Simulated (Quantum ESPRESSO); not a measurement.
ScF3: zone-centre phonons under several settings

```
Sc F
1.0
     4.01245    0.00000    0.00000
     0.00000    4.01245    0.00000
     0.00000    0.00000    4.01245
Sc F
1 3
Direct
  0.00000 0.00000 0.00000
  0.00000 0.00000 0.50000
  0.00000 0.50000 0.00000
  0.50000 0.00000 0.00000
```

All runs used Quantum ESPRESSO 7.5; no spin polarisation; occupations smeared at first, fixed for the response.

```tsv
level	potentials	k mesh (s: shifted)	geometry	cutoff (eV)	volume (Å³/atom)	pressure (GPa)	lowest optical mode without the field (cm⁻¹)	highest optical mode without the field (cm⁻¹)	sum of the Born charges (e)
LDA	PseudoDojo 0.4.1 SR LDA standard	4 × 4 × 4s	relaxed cell	1143	15.64	0.0	125	491	0.02
LDA	PseudoDojo 0.4.1 SR LDA standard	4 × 4 × 4s	given cell, atoms relaxed	1143	16.15	?	?	?	?
LDA	PseudoDojo 0.4.1 SR LDA standard	2 × 2 × 2s	relaxed cell	1143	15.53	0.0	177	517	0.67
LDA	GBRV 1.5 LDA	4 × 4 × 4s	relaxed cell	612	15.67	0.0	126	492	0.02
```

Question: What stands in the row left open?

Answer: Pressure -3.2 GPa; lowest optical mode without the field 138 cm⁻¹; highest optical mode without the field 442 cm⁻¹; sum of the Born charges 0.02 e.

Caveats: some runs use coarse meshes; the cell is more than 3 GPa from zero pressure, which shifts response properties (some runs).

For the row left open. Caveat: the cell is more than 3 GPa from zero pressure, which shifts response properties.

Time and hardware: 4 timed runs behind this needed 2.7 to 4.6 min of wall time each, on one thread of Arm Neoverse V2 or Intel Xeon 6975P-C (Granite Rapids). The hosts were shared with other jobs, which can slow a run.
